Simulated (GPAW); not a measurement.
The system is KF (Carobbiite).

```
K F
1.0
     0.00000    2.67185    2.67185
     2.67185    0.00000    2.67185
     2.67185    2.67185    0.00000
K F
1 1
Cartesian
  0.0000 0.0000 0.0000
  2.6719 2.6719 2.6719
```

| Property | Result |
| --- | --- |
| Program | GPAW 26.7.0 |
| Task | relaxation of cell and atoms |
| Functional | PBEsol |
| Dispersion | D3(BJ)+ATM |
| Potentials or basis | PAW data sets generated in the run's folder for this functional |
| Cutoff | 800 eV |
| Basis | pw |
| k mesh | 9 × 9 × 9 |
| Occupations | fermi-dirac, width 0.05 eV |
| Spin | no spin polarisation |

At the start: pressure -2.8 GPa; volume 19.07 Å³/atom.

Where does the relaxation end?

Over 4 steps the energy falls by 6.1 meV/atom and the volume is 17.58 Å³/atom (-7.8 %); space group Fm-3m (No. 225, to 0.05 Å).

Step by step:
| step | energy change (eV) | largest force (eV/Å) | pressure (GPa) | volume (Å³) |
| --- | --- | --- | --- | --- |
| 1 | 0.0000 | 0.0000 | -2.76 | 38.15 |
| 2 | -0.0030 | 0.0000 | -2.57 | 37.88 |
| 3 | -0.0093 | 0.0000 | 0.44 | 34.76 |
| 4 | -0.0122 | 0.0000 | -0.05 | 35.16 |

Final structure:
```
K F
1.0
     0.00000    2.60030    2.60030
     2.60030    0.00000    2.60030
     2.60030    2.60030    0.00000
K F
1 1
Direct
  0.00000 0.00000 0.00000
  0.50000 0.50000 0.50000
```

Caveat: the real-space grid changes only in steps as the cell moves.

Cost: a run of the GPAW calculation behind this (2 atoms in its input) took 69 s of wall time on one thread of Arm Neoverse V1. The host was shared, so the time is rough.
